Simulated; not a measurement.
Runs of the program on BeS. The structure is cubic, space group F-43m (No. 216). Conventional cell: a = 4.850 Å, b = 4.850 Å, c = 4.850 Å, α = 90.00°, β = 90.00°, γ = 90.00°. Around S (site symmetry -43m) lie 4 Be at 2.10 Å. Be (site symmetry -43m) is surrounded by 4 S at 2.10 Å.

```csv
task,level,potentials or basis,k mesh,cutoff (eV),basis error allowed,gap on the mesh (eV),pressure (GPa)
single point,HSE06,all-electron PAW datasets made for the crystal,6 × 6 × 6,310,-,(b),0.2
band structure,LDA,"all-electron LAPW, scalar-relativistic",9 × 9 × 9,226,0.001 eV/atom,3.00,(a)
band structure,PBEsol,"all-electron LAPW, scalar-relativistic",9 × 9 × 9,225,0.001 eV/atom,3.02,-0.8
band structure,r2SCAN,"all-electron LAPW, scalar-relativistic",9 × 9 × 9,225,0.001 eV/atom,3.66,1.2
single point,PBE0,all-electron PAW datasets made for the crystal,6 × 6 × 6,310,-,(c),0.2
```

Alike in all rows: no spin polarisation; cell as given; smearing fermi-dirac 0.05 eV.

Question: Fill in the values left out.

Answer: (a) -3.2; (b) 4.06; (c) 4.77.

Caveats: the mesh misses the band edges, which the band path finds closer together (some runs).

The runs don't all hold the same shells in valence.

Runs at the PBE level aren't shown here.

Timing: 5 timed runs behind this (inputs of 2 atoms) needed 1.9 to 27 s of wall time each (median 2.5 s), on one thread of AMD EPYC 9B45 (Zen 5) or Intel Xeon Platinum 8488C (Sapphire Rapids). Of these: PBEsol band structure, 1.9 s; PBE0 single point, 27 s. Each time covers all that its run computed. The hosts were shared, and the program was a development build.
